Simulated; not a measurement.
# HBr: input, output and frames of a trajectory

Level of theory: DFT PBE+D3(BJ), scalar-relativistic, plane waves, PAW. The runs took a 420 eV cutoff, a shifted (0.5, 0.5, 0.5 steps) 2×2×2 mesh and Fermi–Dirac smearing (0.069 eV). The mesh is coarse. No spin polarisation.

16 atoms, starting at 1.02 times the perfect crystal's volume (space group Cmc2_1, the cell as given, not relaxed at this level); constant energy, velocities drawn at 800 K, fixed cell; 101 steps of 1 fs. The run is short and not equilibrated. The time step is on the long side.

The run converged.

Command:
```bash
dft run input.yaml --threads 4 --pin off --max-ram 5120MiB --backend cpu --events-out ev --progress --plain --runs-dir out
```

Input:
```yaml
crystal:
  lattice:
    - [0.0, 5.47602754, 5.6511798915]
    - [0.0, 5.47602754, -5.6511798915]
    - [-6.1605309825, -5.47602754, 0.0]
  atoms:
    - { symbol: H, position: [0.448, 0.627, 1.0] }
    - { symbol: H, position: [0.448, 0.627, 0.5] }
    - { symbol: H, position: [0.948, 0.127, 0.0] }
    - { symbol: H, position: [0.948, 0.127, 0.5] }
    - { symbol: H, position: [0.623, 0.302, 0.0] }
    - { symbol: H, position: [0.623, 0.302, 0.5] }
    - { symbol: H, position: [0.123, 0.802, 1.0] }
    - { symbol: H, position: [0.123, 0.802, 0.5] }
    - { symbol: Br, position: [0.125, 0.125, 0.0] }
    - { symbol: Br, position: [0.125, 0.125, 0.5] }
    - { symbol: Br, position: [0.625, 0.625, 0.0] }
    - { symbol: Br, position: [0.625, 0.625, 0.5] }
    - { symbol: Br, position: [0.625, 0.125, 0.0] }
    - { symbol: Br, position: [0.625, 0.125, 0.5] }
    - { symbol: Br, position: [0.125, 0.625, 0.0] }
    - { symbol: Br, position: [0.125, 0.625, 0.5] }
basis:
  ecutwfc: 420
kpoints:
  mp_grid: { grid: [2, 2, 2], shift: [0.5, 0.5, 0.5] }
hamiltonian:
  xc: pbe
  dispersion: d3bj
scf:
  occupations: { method: fermi_dirac, width: 0.0689 }
  lower_state_search: "off"
  convergence: { dr2_threshold: 1.0e-07 }
output:
  forces: true
  stress: true
md:
  timestep: 1.0
  n_steps: 101
  ensemble: nve
  temperature: 800.0
  initial_velocities: maxwell_boltzmann
  seed: 30903
```

Output (its end):
```
...
SCF converged after 7 iterations
Free energy (F): -22396.762720 eV
Harris-Foulkes:  -22396.762720 eV  (|F-HF|=3.32e-9)
Internal energy: -22396.762720 eV  (E = F + TS)
E sigma→0 (E₀):  -22396.762720 eV
Fermi energy:    1.681021 eV
--- Per-component energies (eV) ---
  E_band       = -361.849850
  E_kinetic    = 1163.029239
  E_local      = -2388.223370  (includes V_loc(G=0)·N_el)
  E_nonlocal   = 576.940522
  E_hartree    = 647.622701
  E_xc         = -2179.736955
  E_vxc        = -910.468261  (∫ρ·V_xc dr)
  E_paw        = -17978.002773  (= ΣΔE_a)
  E_vpaw       = -98.365819  (= ΣTr[D̂ρ^β])
  E_aug_tail   = -0.008448  (compensation charges beyond the density's cutoff)
  E_ewald      = -2236.726006
  E_disp       = -1.657628  (pairwise vdW)
  E_smearing   = -0.000000  (= −TS)
  E_closure    = -0.000000  (closes the sum)
  Σ components = -22396.762720   (vs F -22396.762720, Δ=0.00e0)
--- Forces (eV/Å), atoms counted from 1 ---
  atom   1  H      0.22171939     1.10947015     0.92719282
  atom   2  H      0.23510118     0.05937268    -0.03165824
  atom   3  H     -0.17829633    -0.70610680    -0.84743371
  atom   4  H      0.07695157    -1.28700403    -1.12907529
  atom   5  H      0.10272971     0.28155198    -0.19875364
  atom   6  H      0.06678299    -0.91563631     0.25829608
  atom   7  H     -0.27690233    -0.36440761     1.02688620
  atom   8  H      0.61080423     2.54615072    -2.27113803
  atom   9  Br    -0.02007170     0.54704498     0.55294075
  atom  10  Br    -0.07627436     1.96352823     0.63824439
  atom  11  Br    -0.16823369    -1.28851728    -1.27128663
  atom  12  Br    -0.26469961     0.08071921    -0.51574051
  atom  13  Br     0.23372083    -0.20920222     0.26259519
  atom  14  Br    -0.14899615     0.45087241     0.08872858
  atom  15  Br     0.22969827     0.42714533    -0.46270659
  atom  16  Br    -0.64403709    -2.69497041     2.97290439
  max |Σ_I F_I| component: 1.10e-5 eV/Å
--- Stress (GPa, compression-positive) ---
        0.503639      -0.039010      -0.186898
       -0.039010       1.570133      -1.254202
       -0.186898      -1.254203       0.887168
  P = ⅓ Tr σ = 0.9870 GPa (9.870 kbar)
--- MD trajectory: 101 steps, t = 0.0 → 101.0 fs ---
  final state: T = 363.8 K   F+E_penalty+E_count = -22396.76271978 eV   E_kin = 0.705422 eV
  conserved energy: peak-to-peak 2.716e-2 eV (1.697e-3 eV/atom) over 101.0 fs
```

Frames along the run (Å, eV/Å; dE is the potential energy from the first frame):

```xyz
16
Lattice="0.000 5.476 5.651 0.000 5.476 -5.651 -6.161 -5.476 0.000" Properties=species:S:1:pos:R:3:forces:R:3 pbc="T T T" time_fs=0.00 dE_eV=0.0000 T_K=800
H    -6.161    0.411   -1.012    0.000   -0.995   -1.037
H    -3.080    3.149   -1.012    0.000   -0.995   -1.037
H     0.000    5.887    4.640    0.000   -0.995   -1.037
H    -3.080    3.149    4.640    0.000   -0.995   -1.037
H     0.000    5.065    1.814    0.000    0.995   -1.037
H    -3.080    2.327    1.814    0.000    0.995   -1.037
H    -6.161   -0.411   -3.837    0.000    0.995   -1.037
H    -3.080    2.327   -3.837    0.000    0.995   -1.037
Br    0.000    1.369    0.000    0.000    0.982    1.037
Br   -3.080   -1.369    0.000    0.000    0.982    1.037
Br    0.000    6.845    0.000    0.000    0.982    1.037
Br   -3.080    4.107    0.000    0.000    0.982    1.037
Br    0.000    4.107    2.826    0.000   -0.982    1.037
Br   -3.080    1.369    2.826    0.000   -0.982    1.037
Br    0.000    4.107   -2.826    0.000   -0.982    1.037
Br   -3.080    1.369   -2.826    0.000   -0.982    1.037
16
Lattice="0.000 5.476 5.651 0.000 5.476 -5.651 -6.161 -5.476 0.000" Properties=species:S:1:pos:R:3:forces:R:3 pbc="T T T" time_fs=8.00 dE_eV=0.4659 T_K=568
H    -6.224    0.352   -1.183    0.107    0.874    1.199
H    -2.900    3.328   -1.269   -0.267    0.477    1.210
H    -0.053    5.880    4.466    0.080    0.640    1.048
H    -3.226    2.882    4.692    0.165    0.961    0.553
H    -0.078    5.247    1.814    0.053   -0.894    0.619
H    -3.241    2.223    1.493    0.247   -0.574    1.312
H    -6.091   -0.186   -3.878   -0.107   -0.986    0.710
H    -2.740    2.493   -3.988   -0.593   -1.282    1.242
Br    0.022    1.384    0.015   -0.079   -0.906   -0.986
Br   -3.076   -1.414    0.004   -0.067   -1.109   -0.529
Br    0.011    6.857    0.010   -0.092   -1.105   -1.204
Br   -3.097    4.102    0.049    0.202   -0.751   -1.205
Br   -0.036    4.101    2.829   -0.025    1.115   -0.644
Br   -3.067    1.376    2.800   -0.237    0.715   -1.234
Br   -0.010    4.132   -2.840    0.096    1.231   -0.759
Br   -3.070    1.362   -2.854    0.518    1.594   -1.330
16
Lattice="0.000 5.476 5.651 0.000 5.476 -5.651 -6.161 -5.476 0.000" Properties=species:S:1:pos:R:3:forces:R:3 pbc="T T T" time_fs=16.00 dE_eV=0.3270 T_K=631
H    -6.243    0.503   -1.007   -0.163   -1.701   -1.818
H    -2.798    3.621   -1.194    0.118   -0.402   -0.717
H    -0.090    6.001    4.571   -0.058   -0.648   -0.594
H    -3.324    2.893    4.864   -0.197   -0.863   -0.763
H    -0.139    5.182    1.950   -0.040    0.894   -0.884
H    -3.304    2.004    1.584   -0.376    1.173   -1.987
H    -6.051   -0.229   -3.751    0.025    0.656   -0.692
H    -2.662    2.295   -3.804    0.508    1.455   -1.470
Br    0.044    1.396    0.027    0.038    0.612    0.590
Br   -3.072   -1.463    0.007    0.211    1.026    0.726
Br    0.021    6.864    0.017    0.175    1.697    1.826
Br   -3.114    4.095    0.093   -0.138    0.432    0.640
Br   -0.072    4.099    2.830    0.093   -0.875    0.879
Br   -3.054    1.386    2.769    0.374   -1.304    2.050
Br   -0.020    4.162   -2.856   -0.030   -0.700    0.666
Br   -3.056    1.361   -2.887   -0.541   -1.452    1.548
16
Lattice="0.000 5.476 5.651 0.000 5.476 -5.651 -6.161 -5.476 0.000" Properties=species:S:1:pos:R:3:forces:R:3 pbc="T T T" time_fs=23.00 dE_eV=0.6089 T_K=493
H    -6.277    0.325   -1.130    0.231    1.017    1.185
H    -2.720    3.732   -1.255   -0.352    0.041    0.889
H    -0.125    5.894    4.511    0.205    0.654    1.029
H    -3.430    2.775    4.834    0.281    0.853    0.392
H    -0.191    5.270    1.866    0.107   -0.909    0.570
H    -3.398    2.041    1.375    0.459   -0.472    1.471
H    -6.029   -0.098   -3.865   -0.216   -0.991    0.632
H    -2.514    2.439   -3.973   -0.895   -1.261    1.179
Br    0.064    1.408    0.040   -0.217   -0.922   -1.002
Br   -3.068   -1.503    0.011   -0.183   -0.764   -0.391
Br    0.031    6.874    0.025   -0.202   -1.230   -1.255
Br   -3.128    4.090    0.133    0.300   -0.123   -0.981
Br   -0.103    4.096    2.834   -0.021    1.123   -0.550
Br   -3.042    1.391    2.747   -0.450    0.418   -1.377
Br   -0.028    4.185   -2.868    0.184    1.186   -0.649
Br   -3.046    1.356   -2.912    0.770    1.379   -1.142
16
Lattice="0.000 5.476 5.651 0.000 5.476 -5.651 -6.161 -5.476 0.000" Properties=species:S:1:pos:R:3:forces:R:3 pbc="T T T" time_fs=31.00 dE_eV=0.3577 T_K=614
H    -6.229    0.430   -0.906   -0.156   -1.794   -1.730
H    -2.713    3.809   -1.183   -0.154   -0.103    0.254
H    -0.105    5.894    4.726   -0.100   -0.704   -0.713
H    -3.485    2.847    4.842   -0.105   -0.343   -0.383
H    -0.214    5.125    1.882   -0.031    0.755   -0.721
H    -3.358    1.998    1.548   -0.553    1.177   -2.132
H    -6.085   -0.245   -3.843    0.064    0.988   -0.916
H    -2.640    2.288   -3.888    0.348    1.081   -1.139
Br    0.085    1.420    0.050    0.042    0.656    0.593
Br   -3.064   -1.551    0.016    0.124    0.594    0.296
Br    0.041    6.881    0.030    0.171    1.767    1.688
Br   -3.143    4.085    0.176    0.144    0.166   -0.454
Br   -0.138    4.097    2.837    0.139   -0.711    0.784
Br   -3.031    1.397    2.716    0.532   -1.382    2.249
Br   -0.037    4.217   -2.883   -0.063   -1.047    0.972
Br   -3.031    1.356   -2.943   -0.403   -1.100    1.351
16
Lattice="0.000 5.476 5.651 0.000 5.476 -5.651 -6.161 -5.476 0.000" Properties=species:S:1:pos:R:3:forces:R:3 pbc="T T T" time_fs=39.00 dE_eV=0.6393 T_K=477
H    -6.180    0.198   -1.011    0.134    1.507    1.026
H    -2.760    3.782   -1.102    0.124   -0.401   -0.738
H    -0.092    5.744    4.744    0.171    0.874    0.468
H    -3.528    2.859    4.733    0.211    0.136    0.009
H    -0.230    5.135    1.756    0.071   -0.446    0.629
H    -3.377    2.192    1.386    0.462   -0.658    1.325
H    -6.138   -0.150   -4.024   -0.031   -0.621    0.909
H    -2.763    2.460   -4.170   -0.475   -1.254    1.351
Br    0.106    1.432    0.063   -0.271   -1.142   -0.633
Br   -3.059   -1.597    0.021   -0.091   -0.013   -0.079
Br    0.051    6.892    0.039   -0.136   -1.709   -1.240
Br   -3.159    4.081    0.217   -0.175    0.371    0.520
Br   -0.172    4.097    2.842    0.080    0.649   -0.487
Br   -3.019    1.398    2.691   -0.486    0.545   -1.157
Br   -0.046    4.246   -2.895    0.055    0.808   -0.723
Br   -3.017    1.351   -2.968    0.357    1.353   -1.180
16
Lattice="0.000 5.476 5.651 0.000 5.476 -5.651 -6.161 -5.476 0.000" Properties=species:S:1:pos:R:3:forces:R:3 pbc="T T T" time_fs=47.00 dE_eV=0.3329 T_K=630
H    -6.084    0.431   -0.847    0.061   -2.506   -2.362
H    -2.830    3.585   -1.136   -0.372    0.228    1.244
H    -0.024    5.808    4.821   -0.022   -0.203   -0.333
H    -3.470    2.926    4.590    0.268    0.234    0.261
H    -0.213    5.065    1.785    0.026    0.303   -0.198
H    -3.243    2.247    1.593   -0.247    1.104   -1.356
H    -6.205   -0.220   -3.906    0.040    1.090   -0.975
H    -3.004    2.294   -4.081   -0.020    0.328   -0.400
Br    0.125    1.440    0.073   -0.096    0.178    0.099
Br   -3.055   -1.642    0.027   -0.218    0.059   -0.483
Br    0.060    6.895    0.043   -0.061    2.439    2.307
Br   -3.174    4.080    0.258    0.365   -0.124   -1.598
Br   -0.206    4.099    2.847    0.132   -0.218    0.301
Br   -3.009    1.400    2.663    0.171   -1.348    1.612
Br   -0.055    4.278   -2.910   -0.026   -1.202    1.114
Br   -3.002    1.351   -2.996   -0.002   -0.361    0.768
16
Lattice="0.000 5.476 5.651 0.000 5.476 -5.651 -6.161 -5.476 0.000" Properties=species:S:1:pos:R:3:forces:R:3 pbc="T T T" time_fs=54.00 dE_eV=0.4490 T_K=574
H    -5.982    0.283   -1.096   -0.191    1.367    1.203
H    -2.983    3.406   -0.919    0.130   -0.777   -1.076
H     0.022    5.783    4.733    0.072    0.782    0.536
H    -3.332    2.997    4.492    0.132   -0.165   -0.096
H    -0.188    5.123    1.755    0.031   -0.357    0.525
H    -3.161    2.512    1.507    0.164   -0.964    0.976
H    -6.240   -0.023   -3.991    0.078   -0.834    0.845
H    -3.306    2.306   -4.210    0.417   -0.678    0.923
Br    0.141    1.448    0.083   -0.265   -0.991   -0.722
Br   -3.052   -1.680    0.029   -0.131    0.350   -0.140
Br    0.068    6.902    0.051    0.125   -1.656   -1.394
Br   -3.186    4.079    0.289   -0.125    0.875    0.725
Br   -0.235    4.100    2.852    0.179    0.604   -0.429
Br   -3.001    1.398    2.643   -0.269    0.812   -0.696
Br   -0.062    4.302   -2.919    0.000    0.959   -0.618
Br   -2.988    1.349   -3.016   -0.345    0.672   -0.560
16
Lattice="0.000 5.476 5.651 0.000 5.476 -5.651 -6.161 -5.476 0.000" Properties=species:S:1:pos:R:3:forces:R:3 pbc="T T T" time_fs=62.00 dE_eV=0.5201 T_K=539
H    -5.941    0.581   -0.972    0.328   -2.105   -2.476
H    -3.165    3.031   -0.808   -0.036    1.047    1.060
H     0.096    5.937    4.704   -0.024   -0.257   -0.199
H    -3.088    3.021    4.372   -0.005    0.110    0.610
H    -0.136    5.131    1.856    0.010    0.200   -0.234
H    -3.006    2.482    1.751   -0.066    1.450   -1.226
H    -6.244   -0.073   -3.799    0.024    1.460   -1.271
H    -3.446    2.266   -4.234    0.651   -0.729    1.018
Br    0.159    1.453    0.091   -0.163    0.288   -0.052
Br   -3.050   -1.721    0.031   -0.074    0.095   -0.809
Br    0.078    6.902    0.054   -0.338    1.991    2.464
Br   -3.200    4.082    0.323    0.102   -0.828   -1.591
Br   -0.266    4.103    2.857    0.193   -0.085    0.262
Br   -2.993    1.398    2.618   -0.036   -1.642    1.589
Br   -0.071    4.334   -2.932   -0.020   -1.671    1.454
Br   -2.974    1.348   -3.037   -0.546    0.676   -0.597
16
Lattice="0.000 5.476 5.651 0.000 5.476 -5.651 -6.161 -5.476 0.000" Properties=species:S:1:pos:R:3:forces:R:3 pbc="T T T" time_fs=70.00 dE_eV=0.6077 T_K=490
H    -5.863    0.506   -1.274   -0.395    0.880    1.633
H    -3.368    2.937   -0.415   -0.219   -1.197   -0.985
H     0.147    5.982    4.627   -0.042    0.090    0.346
H    -2.861    3.021    4.450   -0.022   -0.554   -0.582
H    -0.089    5.188    1.880   -0.058   -0.244    0.101
H    -2.888    2.727    1.741   -0.228   -1.088    0.657
H    -6.227    0.134   -3.882    0.005   -1.194    0.579
H    -3.441    2.195   -4.183    0.342   -0.219    0.327
Br    0.174    1.460    0.098   -0.190   -0.112   -0.476
Br   -3.049   -1.760    0.029   -0.069    0.940    0.309
Br    0.087    6.905    0.062    0.319   -1.248   -1.756
Br   -3.212    4.082    0.350    0.293    1.409    0.527
Br   -0.296    4.107    2.863    0.332    0.434   -0.130
Br   -2.985    1.394    2.598    0.106    0.894   -0.309
Br   -0.080    4.361   -2.941    0.070    1.193   -0.356
Br   -2.961    1.346   -3.057   -0.246    0.016    0.115
16
Lattice="0.000 5.476 5.651 0.000 5.476 -5.651 -6.161 -5.476 0.000" Properties=species:S:1:pos:R:3:forces:R:3 pbc="T T T" time_fs=78.00 dE_eV=0.8305 T_K=381
H    -5.931    0.679   -1.027    0.352   -2.148   -2.937
H    -3.599    2.747   -0.221    0.280    1.202    0.283
H     0.176    5.990    4.624   -0.052    0.281    0.481
H    -2.685    2.840    4.459   -0.463    0.361    0.786
H    -0.062    5.174    1.905   -0.106   -0.110   -0.003
H    -2.877    2.616    1.925    0.037    1.530   -0.876
H    -6.197   -0.037   -3.840    0.125    1.412   -1.323
H    -3.381    2.276   -4.309    0.642   -0.857    1.188
Br    0.189    1.467    0.103   -0.189   -0.230   -0.764
Br   -3.047   -1.794    0.026    0.285    0.041   -1.144
Br    0.098    6.904    0.062   -0.326    2.005    2.902
Br   -3.225    4.085    0.375   -0.256   -0.906   -0.804
Br   -0.324    4.112    2.869    0.378    0.218    0.017
Br   -2.976    1.392    2.580   -0.062   -1.742    1.334
Br   -0.088    4.392   -2.949   -0.129   -1.685    1.575
Br   -2.949    1.341   -3.070   -0.517    0.629   -0.714
16
Lattice="0.000 5.476 5.651 0.000 5.476 -5.651 -6.161 -5.476 0.000" Properties=species:S:1:pos:R:3:forces:R:3 pbc="T T T" time_fs=85.00 dE_eV=0.7115 T_K=435
H    -5.957    0.451   -1.254   -0.210    0.900    1.348
H    -3.778    2.857   -0.033   -0.447   -0.723   -0.489
H     0.175    5.981    4.678   -0.063   -0.119   -0.045
H    -2.695    2.732    4.663    0.128   -0.728   -0.808
H    -0.075    5.158    1.881   -0.064   -0.091    0.040
H    -2.894    2.800    1.913   -0.137   -1.041    0.424
H    -6.139    0.052   -4.076   -0.085   -0.856    0.847
H    -3.092    2.175   -4.161   -0.197    1.320   -1.578
Br    0.200    1.474    0.106   -0.168    0.011   -0.117
Br   -3.045   -1.822    0.018   -0.182    1.343    0.304
Br    0.107    6.906    0.067    0.188   -1.289   -1.640
Br   -3.235    4.086    0.394    0.404    0.906   -0.019
Br   -0.346    4.118    2.875    0.386    0.244   -0.031
Br   -2.969    1.386    2.568    0.081    0.742   -0.034
Br   -0.096    4.415   -2.951    0.151    0.965   -0.437
Br   -2.939    1.338   -3.083    0.217   -1.585    2.235
16
Lattice="0.000 5.476 5.651 0.000 5.476 -5.651 -6.161 -5.476 0.000" Properties=species:S:1:pos:R:3:forces:R:3 pbc="T T T" time_fs=93.00 dE_eV=0.8163 T_K=383
H    -6.057    0.532   -1.015    0.061   -0.839   -1.144
H    -4.056    2.881    0.001    0.616    0.893    0.059
H     0.131    5.897    4.707   -0.030    0.605    0.502
H    -2.743    2.449    4.700   -0.418    1.010    0.423
H    -0.124    5.123    1.844   -0.093   -0.090    0.163
H    -2.972    2.686    2.004   -0.027    1.044   -0.513
H    -6.095   -0.152   -4.024    0.239    1.091   -1.084
H    -2.861    2.415   -4.377   -0.158   -1.111    1.608
Br    0.212    1.482    0.107   -0.199   -0.607   -0.867
Br   -3.042   -1.848    0.008    0.388   -0.380   -1.316
Br    0.118    6.901    0.066   -0.007    0.718    1.021
Br   -3.247    4.090    0.415   -0.659   -0.689   -0.593
Br   -0.368    4.126    2.882    0.398    0.174   -0.057
Br   -2.960    1.381    2.556    0.022   -1.347    1.069
Br   -0.105    4.445   -2.954   -0.246   -1.302    1.460
Br   -2.928    1.327   -3.087    0.115    0.828   -0.730
16
Lattice="0.000 5.476 5.651 0.000 5.476 -5.651 -6.161 -5.476 0.000" Properties=species:S:1:pos:R:3:forces:R:3 pbc="T T T" time_fs=101.00 dE_eV=0.8579 T_K=364
H    -6.157    0.355   -1.137    0.222    1.109    0.927
H    -4.250    3.119   -0.044    0.235    0.059   -0.032
H     0.062    5.945    4.799   -0.178   -0.706   -0.847
H    -2.953    2.500    4.810    0.077   -1.287   -1.129
H    -0.200    5.099    1.840    0.103    0.282   -0.199
H    -3.075    2.784    1.959    0.067   -0.916    0.258
H    -5.986   -0.068   -4.180   -0.277   -0.364    1.027
H    -2.668    2.281   -3.976    0.611    2.546   -2.271
Br    0.223    1.488    0.105   -0.020    0.547    0.553
Br   -3.038   -1.873   -0.010   -0.076    1.964    0.638
Br    0.129    6.899    0.067   -0.168   -1.289   -1.271
Br   -3.260    4.093    0.432   -0.265    0.081   -0.516
Br   -0.387    4.135    2.889    0.234   -0.209    0.263
Br   -2.951    1.371    2.550   -0.149    0.451    0.089
Br   -0.114    4.470   -2.952    0.230    0.427   -0.463
Br   -2.916    1.319   -3.093   -0.644   -2.695    2.973
```

Wall times with 16 atoms in the input: PBE+D3(BJ) single point, 1.2 s; PBE+D3(BJ) dynamics run, 1.8 min. They ran on 4 threads (processor not recorded). This isn't a like-for-like benchmark. The program was a development build.
